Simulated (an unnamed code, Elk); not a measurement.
# unnamed-code LAPW against Elk on CsCl

```
CELL_PARAMETERS angstrom
4.12300 0.00000 0.00000
0.00000 4.12300 0.00000
0.00000 0.00000 4.12300
ATOMIC_POSITIONS crystal
Cs 0.00000 0.00000 0.00000
Cl 0.50000 0.50000 0.50000
```

Atom numbers follow the list: Cs1, Cl2.

The conventional cell has a = 4.123 Å, b = 4.123 Å, c = 4.123 Å, α = 90.00°, β = 90.00°, γ = 90.00°. Cs (atom 1) has 8 Cl at 3.57 Å as nearest neighbours. Cl (atom 2) has 8 Cs at 3.57 Å as nearest neighbours.

The cell is COD entry 9008789, as deposited and not checked against the literature; nothing was relaxed.

Spin–orbit coupling is left out, though it moves levels of the heavy atoms by tenths of an eV or more.

All numbers are computed: DFT, PBE, all-electron LAPW, scalar-relativistic (unnamed code); DFT, PBE, all-electron APW+lo, Dirac cores, scalar-relativistic bands (Elk 11.2.3 with local patches).

For LAPW: a Γ-centred 6×6×6 k mesh, Fermi–Dirac smearing of 0.03 eV, basis error target 1 meV/atom, no spin polarisation. Elk uses a Γ-centred 6×6×6 k mesh, Fermi–Dirac smearing of 0.0136 eV, R·Kmax = 8 on the mean sphere radius, lmax = 10; local orbitals for empty d or f shells were added to the species files.

Levels are in eV from the valence-band top of each run, named by the unnamed code's filling and matched by band index.

```tsv
quantity	unnamed code	Elk	difference
band gap (eV)	5.272	5.292	+0.020
third level below zero at M (0.500, 0.500, 0.000)	-0.425	-0.423	+0.002
highest filled level at M (0.500, 0.500, 0.000)	-0.061	-0.060	+0.001
lowest empty level at M (0.500, 0.500, 0.000)	5.958	5.979	+0.021
lowest empty level at Γ (0.000, 0.000, 0.000)	5.272	5.292	+0.020
third level below zero at R (0.500, 0.500, 0.500)	-1.089	-1.088	+0.001
```

Problem. How closely do the listed levels (all under 8 eV) agree, and where least?

Solution. On average within 9 meV; the largest difference is 21 meV, for the lowest empty level at M (0.500, 0.500, 0.000). Mesh, smearing or basis can differ between the runs, so the differences give a measure of numerical error and don't rank the programs.

Wall time with 2 atoms in the input: unnamed code, 8.9 s on one thread (processor not recorded). Time covers all that its run computed. Some hosts were shared, so times are rough. The unnamed code was a development build.
